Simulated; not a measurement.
## ²⁷Al NMR of the central transition in Ba2AlH7

Cell: a computed structure from the Materials Project (it need not be an observed phase), taken as it stands.

```
Ba Al H
1.0
     7.13834   -5.14801    0.00000
     7.13834    5.14801    0.00000
    -3.59943    0.00000    7.76733
Ba Al H
8 4 28
Direct
  0.74078 0.07133 0.98153
  0.92867 0.25922 0.51847
  0.25922 0.92867 0.01847
  0.07133 0.74078 0.48153
  0.71892 0.56774 0.97907
  0.43226 0.28108 0.52093
  0.28108 0.43226 0.02093
  0.56774 0.71892 0.47907
  0.68087 0.96825 0.30126
  0.03175 0.31913 0.19874
  0.31913 0.03175 0.69874
  0.96825 0.68087 0.80126
  0.60796 0.89513 0.08091
  0.10487 0.39204 0.41909
  0.39204 0.10487 0.91909
  0.89513 0.60796 0.58091
  0.62112 0.17567 0.27958
  0.82433 0.37888 0.22042
  0.37888 0.82433 0.72042
  0.17567 0.62112 0.77958
  0.48951 0.98126 0.32673
  0.01874 0.51049 0.17327
  0.51049 0.01874 0.67327
  0.98126 0.48951 0.82673
  0.74623 0.05279 0.52337
  0.94721 0.25377 0.97663
  0.25377 0.94721 0.47663
  0.05279 0.74623 0.02337
  0.75310 0.76496 0.31802
  0.23504 0.24690 0.18198
  0.24690 0.23504 0.68198
  0.76496 0.75310 0.81802
  0.87425 0.96113 0.28545
  0.03887 0.12575 0.21455
  0.12575 0.03887 0.71455
  0.96113 0.87425 0.78545
  0.66095 0.45460 0.62587
  0.54540 0.33905 0.87413
  0.33905 0.54540 0.37413
  0.45460 0.66095 0.12587
```

Sites (sets of like atoms) are named by element and the number of their first atom in this list.

The numbers come from a DFT calculation (PBE, plane waves and PAW, scalar-relativistic, 420 eV cutoff, Γ-centred 4×4×4 k-points, Fermi–Dirac smearing 0.02 eV).

²⁷Al has I = 5/2 and Q = 146.6 mb (Pyykkö 2018); at 23.5 T its Larmor frequency is ν₀ = 260.9 MHz. Only the quadrupole interaction is simulated: positions count from each site's isotropic chemical shift, and J coupling is left out, as are shift anisotropy and dipolar coupling, which fast spinning averages.

Q: What does the ²⁷Al spectrum (fast magic-angle spinning) show for each site?

A: 

```csv
site,first shell,C_Q (MHz),η,P_Q (MHz),δ_QIS (ppm),breadth (kHz)
Al,6 H at 1.73–1.79 Å,2.25,0.32,2.29,-0.460,0.276
```

δ_QIS = −(ν_Q²/30ν₀²)[I(I+1) − 3/4](1 + η²/3) × 10⁶ ppm with ν_Q = 3|C_Q|/[2I(2I−1)]; it falls as 1/B₀² in ppm, and the breadth as 1/B₀ in kHz.

The run took 2.2 min of wall time (2.2 min of CPU time) and 1.3 GiB at its peak, on 1 thread of Arm Neoverse V2 (aarch64; 8 cores open to the job, memory cap 2.5 GiB, no GPU), a shared host with a load of 0.7 a core.
